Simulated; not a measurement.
# Ta2O5 (P2/m): relaxation of the atoms with PBE

Aim: the relaxation of the atoms of Ta2O5 with PBE.

Program: an electronic-structure code. These are calculated values, not measurements. Logs are shortened: lines on timing, memory, paths and dates and some standing lists are left out, and cuts for length are marked.

## 1. The cell of the first run

It takes space group P2/m (No. 10, monoclinic). Conventional cell: a = 3.841 Å, b = 3.863 Å, c = 7.030 Å, α = 90.00°, β = 105.00°, γ = 90.00°. Ta (site symmetry m) has 5 O at 1.93 to 2.00 Å as nearest neighbours. O (site symmetry 2/m) is surrounded by 2 Ta at 1.98 Å. Around O (site symmetry m) lie 2 Ta at 1.98 to 2.00 Å. O (site symmetry m) has 2 Ta at 1.93 Å as nearest neighbours.

The cell comes from a database or a generator and needn't be the stable form of this composition.

## 2. Relaxation of the atoms, PBE (strained by +4 %)

File input.yaml:

```yaml
crystal:
  lattice:
    - [3.8414080139, 0.0, 0.0]
    - [0.0, 3.86271575, 0.0]
    - [-1.8189421445, 0.0, 6.7901177969]
  atoms:
    - { symbol: Ta, position: [0.35046927, 0.0, 0.20868547] }
    - { symbol: Ta, position: [0.64953073, 0.0, 0.79131453] }
    - { symbol: O, position: [0.5, 0.0, 0.5] }
    - { symbol: O, position: [0.81023943, 0.0, 0.12937875] }
    - { symbol: O, position: [0.18976057, 0.0, 0.87062125] }
    - { symbol: O, position: [0.3378757, 0.5, 0.20167071] }
    - { symbol: O, position: [0.6621243, 0.5, 0.79832929] }
hamiltonian:
  xc: pbe
  pseudopotentials: { kind: paw }
kpoints:
  mp_grid: { grid: [5, 5, 3] }
scf:
  occupations: { method: fermi_dirac, width: 0.05 }
output:
  forces: true
  stress: true
  eigenvalues: true
relax:
  f_tol: 0.01
  max_steps: 40
```

Potentials or basis: built-in PAW.

Run with:

```console
> dft run input.yaml --threads 4 --pin off --max-ram 11264MiB --backend cpu --events-out ev --progress --plain --runs-dir out
```

The log of the run:

```text
Warning: output.stress: scf.convergence.dr2_threshold = 1e-7 eV (the SCF's general default) is looser than the 7e-10 eV advised for a printed stress (1e-10 eV for each atom of the cell: 7). What an SCF threshold leaves in a stress goes as its square root, and in the free energy as the threshold itself, and one threshold admits the most on a small cell: of the crystals measured, under no hybrid functional and no lock of the moments, on runs that ended without the residual-converged pass, on stresses that held no estimate of that error, the worst erred by over 100 MPa in a component at 1e-7 eV an atom and by under 5 at 1e-10. Every solve of this run answers to scf.convergence.dr2_threshold, and the tensor of one is reported: a single SCF on the reported geometry and on this run's grids (its basis.xc_grid and basis.ecutrho_ratio typed), with scf.convergence.dr2_threshold at 7e-10 eV or tighter, prints it and tightens no other solve. Else set scf.convergence.dr2_threshold to 7e-10 eV or tighter. The threshold is an SCF's pass mark: one that does not reach it within its budget of iterations ends unconverged, or closes short of it on a stop that the run arms, and scf.convergence.dr2_threshold's page says what that costs each kind of run
Warning: RAYON_NUM_THREADS=4 ignored (pool sized by the plan → 4); use --threads N
Engine: dft, aarch64-unknown-linux-gnu
Pseudopotentials: kind: paw
Pseudopotential: Ta, paw, valence charge 13, recommended cutoff 420 eV (normal), Ta.paw
Pseudopotential: O, paw, valence charge 6, recommended cutoff 420 eV (normal), O.paw
Functional definition: PBE
  parameter kappa = 0.804
  parameter beta = 0.06672455060314922
  exchange = pbe_x(kappa = kappa, mu = beta*pi^2/3)
  correlation = pbe_c(beta = beta)
Crystal: 7 atoms, lattice volume = 100.754 Å³
Basis set: ecut = 420 eV, 2003 PW (Γ), exchange–correlation on 54×54×96 points (8 copies of the dense FFT grid, shifted against one another)
Bands: 35, of which v1, the nominal top of the filled ones, is band 28 counted from 1 (27 counted from 0)
Symmetry: 4 space group operations
Space group: P2/m (ITA 10), of the structure as read, at distance tolerance 4.7e-5 Å
k-points: 24 of 75
Non-local potential: Ta, projectors of the file, l = 0: 3, l = 1: 2, l = 2: 2, l = 3: 1
Non-local potential: O, projectors of the file, l = 0: 2, l = 1: 2, l = 2: 1
PAW form: soft (Blöchl's): semilocal exchange-correlation on the pseudo side does not see the compensation charge
PAW one-centre angular grid: Ta, 590 points (default); XC on 64 Gauss nodes
PAW one-centre angular grid: O, 110 points (default); XC on 64 Gauss nodes
Initial density: superposition of atomic densities (neutral atoms: chi_scale 0, normalization atom), corrected by the library's trained network
Initial wavefunctions: pseudopotential atomic-orbital guess
Functional: x = pbe(κ = 0.804, μ = 0.2195149727645171), c = pbe(β = 0.06672455060314922)
SCF iter   1: F=—  HF=-22709.049937 eV  |F-HF|=—  |Δ(HF+E_count)|=         —  Δρ=3.47e-3  dr2=7.24e-3  ethr=1.77e-3  ⟨swp⟩=5.8  Hψ=3526  notcnv=0
preconditioner: auto → Resta (q_TF=auto, 2.474 Å⁻¹)  ε∞=5.4  [insulator: Δε(μ)=2.373 eV  Ē_g=11.110 eV  σ=0.050 eV  W_gap=1.00  n_scr=30 (ndim 8)  ℏωp=23.4 eV  f_vac=0.163  D(μ)=0.00/eV (n_scr^D=0)  ε∞_Penn≈5.4]
SCF iter   2: F=—  HF=-22709.049988 eV  |F-HF|=—  |Δ(HF+E_count)|=   5.06e-5  Δρ=1.58e-3  dr2=1.41e-3  ethr=1.29e-5  ⟨swp⟩=2.0  Hψ=1488  notcnv=0  defer=5
SCF iter   3: F=—  HF=-22709.049315 eV  |F-HF|=—  |Δ(HF+E_count)|=   6.73e-4  Δρ=8.17e-4  dr2=4.13e-4  ethr=2.52e-6  ⟨swp⟩=2.0  Hψ=1163  notcnv=0  defer=5
SCF iter   4: F=—  HF=-22709.049495 eV  |F-HF|=—  |Δ(HF+E_count)|=   1.81e-4  Δρ=1.33e-4  dr2=1.30e-5  ethr=7.38e-7  ⟨swp⟩=2.2  Hψ=1241  notcnv=0  defer=5
SCF iter   5: F=—  HF=-22709.049507 eV  |F-HF|=—  |Δ(HF+E_count)|=   1.19e-5  Δρ=9.39e-5  dr2=8.67e-6  ethr=2.32e-8  ⟨swp⟩=2.0  Hψ=1283  notcnv=0  defer=5
SCF iter   6: F=-22709.049507 eV  HF=-22709.049506 eV  |F-HF|=4.01e-7  |Δ(HF+E_count)|=   1.02e-6  Δρ=2.02e-5  dr2=5.00e-7  ethr=4.46e-9  ⟨swp⟩=7.2  Hψ=3569  notcnv=0
SCF 1 converged in 6 iterations: F = -22709.049507 eV  dr2 = 5.00e-7
relax step   1: F+E_penalty+E_count = -22709.04950674 eV  Δ(F+E_penalty+E_count) = +0.000e0 eV  max|allowed force component| = 1.289e0 eV/Å  Δτ_max = 0.0000 Å  (6 SCF iters, dr2 threshold 2.50e-6 eV, accepted)
Initial density: handed on by an earlier stage of this run
Initial wavefunctions: those handed on with the density
iter 1 solved again at ethr=3.43e-5 eV; its pass at ethr=3.10e-3 eV (dr2=1.92e-2 eV) is discarded
SCF iter   1: F=—  HF=-22709.102469 eV  |F-HF|=—  |Δ(HF+E_count)|=         —  Δρ=6.11e-3  dr2=1.99e-2  ethr=3.43e-5  ⟨swp⟩=1.8  Hψ=2896  notcnv=0  defer=39
preconditioner: auto → Resta (q_TF=auto, 2.474 Å⁻¹)  ε∞=5.4  [insulator: Δε(μ)=2.402 eV  Ē_g=11.128 eV  σ=0.050 eV  W_gap=1.00  n_scr=30 (ndim 8)  ℏωp=23.4 eV  f_vac=0.160  D(μ)=0.00/eV (n_scr^D=0)  ε∞_Penn≈5.4]
SCF iter   2: F=—  HF=-22709.098074 eV  |F-HF|=—  |Δ(HF+E_count)|=   4.39e-3  Δρ=2.70e-3  dr2=4.41e-3  ethr=3.43e-5  ⟨swp⟩=2.0  Hψ=1320  notcnv=0  defer=39
SCF iter   3: F=—  HF=-22709.097485 eV  |F-HF|=—  |Δ(HF+E_count)|=   5.89e-4  Δρ=1.41e-3  dr2=1.25e-3  ethr=7.87e-6  ⟨swp⟩=2.1  Hψ=1116  notcnv=0  defer=39
SCF iter   4: F=—  HF=-22709.097395 eV  |F-HF|=—  |Δ(HF+E_count)|=   9.03e-5  Δρ=2.51e-4  dr2=1.42e-4  ethr=2.23e-6  ⟨swp⟩=2.2  Hψ=1300  notcnv=0  defer=39
SCF iter   5: F=—  HF=-22709.097417 eV  |F-HF|=—  |Δ(HF+E_count)|=   2.23e-5  Δρ=2.17e-4  dr2=4.48e-5  ethr=1.79e-7  ⟨swp⟩=9.4  Hψ=4098  notcnv=0
SCF iter   6: F=-22709.097414 eV  HF=-22709.097412 eV  |F-HF|=2.34e-6  |Δ(HF+E_count)|=   4.90e-6  Δρ=6.19e-5  dr2=4.98e-6  ethr=7.99e-8  ⟨swp⟩=6.4  Hψ=3316  notcnv=0
[... 37 lines left out ...]
SCF iter   3: F=—  HF=-22709.100455 eV  |F-HF|=—  |Δ(HF+E_count)|=   8.72e-4  Δρ=1.43e-4  dr2=1.75e-5  ethr=1.80e-7  ⟨swp⟩=2.1  Hψ=1274  notcnv=0  defer=38
SCF iter   4: F=—  HF=-22709.100452 eV  |F-HF|=—  |Δ(HF+E_count)|=   3.07e-6  Δρ=3.75e-5  dr2=1.55e-6  ethr=3.13e-8  ⟨swp⟩=2.0  Hψ=1223  notcnv=0  defer=38
SCF iter   5: F=—  HF=-22709.100452 eV  |F-HF|=—  |Δ(HF+E_count)|=   1.59e-7  Δρ=1.08e-5  dr2=1.70e-7  ethr=2.78e-9  ⟨swp⟩=2.0  Hψ=1109  notcnv=0  defer=38
SCF iter   6: F=-22709.100452 eV  HF=-22709.100452 eV  |F-HF|=3.29e-8  |Δ(HF+E_count)|=   4.82e-8  Δρ=8.82e-6  dr2=6.90e-8  ethr=1.86e-10  ⟨swp⟩=9.8  Hψ=3446  notcnv=0
SCF 7 converged in 6 iterations: F = -22709.100452 eV  dr2 = 6.90e-8
relax step   7: F+E_penalty+E_count = -22709.10045191 eV  Δ(F+E_penalty+E_count) = -2.384e-4 eV  max|allowed force component| = 1.272e-3 eV/Å  Δτ_max = 0.0090 Å  (6 SCF iters, dr2 threshold 1.04e-7 eV, accepted)
iter 1 solved again at ethr=3.87e-10 eV; its pass at ethr=3.10e-3 eV (dr2=2.16e-7 eV) is discarded
SCF iter   1: F=—  HF=-22709.101305 eV  |F-HF|=—  |Δ(HF+E_count)|=         —  Δρ=2.16e-5  dr2=2.06e-7  ethr=3.87e-10  ⟨swp⟩=2.5  Hψ=2728  notcnv=0
SCF iter   2: F=—  HF=-22709.100452 eV  |F-HF|=—  |Δ(HF+E_count)|=   8.53e-4  Δρ=1.42e-5  dr2=1.51e-7  ethr=3.67e-10  ⟨swp⟩=3.7  Hψ=2114  notcnv=0
SCF iter   3: F=-22709.100452 eV  HF=-22709.100452 eV  |F-HF|=9.53e-10  |Δ(HF+E_count)|=   2.04e-8  Δρ=6.39e-6  dr2=2.47e-8  ethr=1.79e-10  ⟨swp⟩=3.2  Hψ=2911  notcnv=0
SCF 8 converged in 3 iterations: F = -22709.100452 eV  dr2 = 2.47e-8
relax step   8: F+E_penalty+E_count = -22709.10045194 eV  Δ(F+E_penalty+E_count) = -2.800e-8 eV  max|allowed force component| = 1.260e-3 eV/Å  Δτ_max = 0.0000 Å  (3 SCF iters, accepted)
SCF converged after 3 iterations
Free energy (F): -22709.100452 eV
Harris-Foulkes:  -22709.100452 eV  (|F-HF|=9.53e-10)
Internal energy: -22709.100452 eV  (E = F + TS)
E sigma→0 (E₀):  -22709.100452 eV
Fermi energy:    7.742592 eV
--- Per-component energies (eV) ---
  E_band       = -571.716656
  E_kinetic    = 1595.088163
  E_local      = -4441.537825  (includes V_loc(G=0)·N_el)
  E_nonlocal   = 267.651321
  E_hartree    = 1641.980239
  E_xc         = -801.190117
  E_vxc        = -872.370863  (∫ρ·V_xc dr)
  E_paw        = -17583.701902  (= ΣΔE_a)
  E_vpaw       = -404.520973  (= ΣTr[D̂ρ^β])
  E_aug_tail   = 0.012376  (compensation charges beyond the density's cutoff)
  E_ewald      = -3387.402707
  E_smearing   = -0.000000  (= −TS)
  E_closure    = 0.000000  (closes the sum)
  Σ components = -22709.100452   (vs F -22709.100452, Δ=0.00e0)
--- Forces (eV/Å), atoms counted from 1 ---
  atom   1  Ta    -0.00125996    -0.00000000     0.00062421
  atom   2  Ta     0.00125996     0.00000000    -0.00062421
  atom   3  O     -0.00000000     0.00000000     0.00000000
  atom   4  O     -0.00081741    -0.00000000     0.00044925
  atom   5  O      0.00081741     0.00000000    -0.00044925
  atom   6  O      0.00092916     0.00000000    -0.00040681
  atom   7  O     -0.00092916    -0.00000000     0.00040681
  max |Σ_I F_I| component: 0.00e0 eV/Å
--- Stress (GPa, compression-positive) ---
       -3.537171       0.000000       0.085451
        0.000000       2.761296      -0.000000
        0.085450      -0.000000      -9.272247
  P = ⅓ Tr σ = -3.3494 GPa (-33.494 kbar)
--- Band table (eV; the first three rows and the last of 24) ---
  k-point 0: bands = ["-61.3127", "-61.3085", "-27.9954", "-27.8412", "-27.8288", "-27.8102", "-27.7184", "-27.7062", "-11.5337", "-10.7874", "-10.4488", "-10.4022", "-10.2852", "1.7900", "1.7921", "1.9223", "3.4398", "3.6666", "4.2146", "4.2562", "4.5843", "4.8930", "5.1177", "5.5152", "5.6295", "5.7289", "5.9010", "5.9276", "9.0325", "9.2509", "9.2987", "10.8225", "11.1895", "11.6103", "12.4470"]
  k-point 1: bands = ["-61.3125", "-61.3087", "-27.9587", "-27.8673", "-27.8423", "-27.8086", "-27.7166", "-27.7079", "-11.4330", "-10.7985", "-10.5260", "-10.4413", "-10.2655", "1.0561", "1.7945", "2.7813", "3.7431", "3.7754", "4.0619", "4.1552", "4.4196", "4.9326", "5.2650", "5.4924", "5.6177", "5.7291", "5.7801", "5.8182", "8.9980", "9.2968", "9.3419", "10.8833", "11.0300", "12.2661", "12.4684"]
  k-point 2: bands = ["-61.3125", "-61.3083", "-27.9934", "-27.8394", "-27.8271", "-27.8085", "-27.7606", "-27.7478", "-11.4584", "-10.7192", "-10.2867", "-10.0526", "-10.0056", "1.8004", "1.8157", "1.9534", "2.7941", "3.3450", "3.4511", "3.5006", "4.2681", "4.5203", "4.7064", "4.9776", "5.0147", "5.2730", "5.4019", "5.8157", "10.0942", "10.3369", "10.3597", "11.2100", "11.3975", "12.0230", "12.4611"]
  k-point 23: bands = ["-61.3099", "-61.3085", "-27.9786", "-27.9443", "-27.8799", "-27.8365", "-27.8192", "-27.8138", "-10.6327", "-10.1777", "-10.0870", "-9.1971", "-9.1605", "0.8391", "1.2361", "1.2860", "1.8231", "1.9673", "1.9849", "2.2310", "2.7420", "2.9777", "4.0265", "4.1489", "4.6760", "5.8104", "6.4205", "6.5120", "9.6642", "11.1520", "11.8089", "12.2853", "12.6133", "12.8334", "13.1050"]
--- Relaxed structure (8 steps of the walk, 8 accepted, 0 SCFs on fresh bases) ---
  F+E_penalty+E_count = -22709.10045194 eV   max|allowed force component| = 1.260e-3 eV/Å
  atoms:
    - { symbol: Ta, position: [0.3577818361392678, 2.1207696608613185e-18, 0.21411883296517792] }
    - { symbol: Ta, position: [0.6422181638607324, -2.1207696608613185e-18, 0.7858811670348224] }
    - { symbol: O, position: [0.5, -3.5613913500906264e-36, 0.5000000000000001] }
    - { symbol: O, position: [0.8094872388057953, -4.3107230994511685e-19, 0.12827435268265144] }
    - { symbol: O, position: [0.19051276119420457, 4.3107230994511695e-19, 0.8717256473173488] }
    - { symbol: O, position: [0.33620495259294636, 0.5, 0.20693476226432062] }
    - { symbol: O, position: [0.6637950474070538, 0.5, 0.7930652377356795] }
```

Run time: 8 s. Hardware: 4 threads of Arm Neoverse V2, shared host; peak memory 0.44 GiB.

Results:

```yaml
Free_energy: -22709.1005 eV
Energy_gained_by_relaxing: 7.3 meV/atom
Ionic_steps: 8
Pressure_after_relaxing: -3.3 GPa
Band_gap_on_the_k_mesh: 2.41 eV, indirect (least direct gap 3.10 eV)
```

The path:
```
step  energy change (eV)  largest force (eV/Å)
   1              0.0000                1.2928
   2             -0.0479                0.1538
   3             -0.0494                0.0673
   4             -0.0499                0.0533
   5             -0.0504                0.0421
   6             -0.0507                0.0231
   7             -0.0509                0.0014
   8             -0.0509                0.0014
```

Final structure:
```
Ta O
1.0
     3.84141    0.00000    0.00000
     0.00000    3.86272    0.00000
    -1.81894    0.00000    6.79012
Ta O
2 5
Direct
  0.35778 0.00000 0.21412
  0.64222 0.00000 0.78588
  0.50000 0.00000 0.50000
  0.80949 0.00000 0.12827
  0.19051 0.00000 0.87173
  0.33620 0.50000 0.20693
  0.66380 0.50000 0.79307
```

Caveat: odd divisions of the mesh miss points on the zone boundary, where band edges often lie, so the gap on the mesh can be too wide; the pressure holds a Pulay correction of +0.6 GPa for the finite cutoff; spin-orbit coupling is left out, which moves the levels of the heavy elements; the thresholds are loose for stress. A k mesh can miss the band edges.
